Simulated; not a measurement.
## Cu3Pd under changes of volume

One of the cells (12.561 Å³/atom); the others are scaled copies at fixed shape and fractional positions:

```
Pd Cu
1.0
     3.69000    0.00000    0.00000
     0.00000    3.69000    0.00000
     0.00000    0.00000    3.69000
Pd Cu
1 3
Cartesian
  0.0000 0.0000 0.0000
  1.8450 1.8450 0.0000
  1.8450 0.0000 1.8450
  0.0000 1.8450 1.8450
```

```yaml
Program: an electronic-structure code
Functional: r2SCAN
Potentials_or_basis: all-electron LAPW, scalar-relativistic
Cutoff: 269 eV (chosen from the basis error)
Basis_error_allowed: 0.002 eV/atom
k_mesh: 7 × 7 × 7
Occupations: fermi-dirac, width 0.05 eV
Spin: no spin polarisation
```

| volume (Å³/atom) | energy over the lowest point (meV/atom) | pressure (GPa) |
| --- | --- | --- |
| 11.807 | 15.67 | 9.2 |
| 12.058 | 4.68 | 4.9 |
| 12.310 | 0.00 | 1.2 |
| 12.561 | 0.90 | -2.2 |
| 12.812 | 6.71 | -5.1 |
| 13.063 | ? | ? |
| 13.315 | 30.86 | -10.0 |

Question: What does the run at 13.063 Å³/atom give?

Answer: Energy over the lowest point 16.87 meV/atom; pressure -7.7 GPa.

Worked out: A Birch-Murnaghan fit of order 3 (a polynomial in V^(-2/3)) to the other rows has its minimum at 12.39 Å³/atom with B0 = V·E''(V) = 168 GPa and B' = 5.2. It gives 16.85 meV/atom at 13.063 Å³/atom, against the run's 16.87, and -dE/dV = -7.7 GPa, against -7.7.

Energies are extrapolated to zero smearing.

Time and hardware: 7 timed runs behind this (r2SCAN single point; inputs of 4 atoms) needed 12 to 17 s of wall time each (median 15 s), on 2 threads of Intel Xeon Platinum 8488C (Sapphire Rapids). Launch command: `dft run input.yaml --threads 2 --pin off --max-ram 6144MiB --backend cpu --events-out ev --progress --plain --runs-dir out`. The hosts were shared with other jobs. The program was a development build.
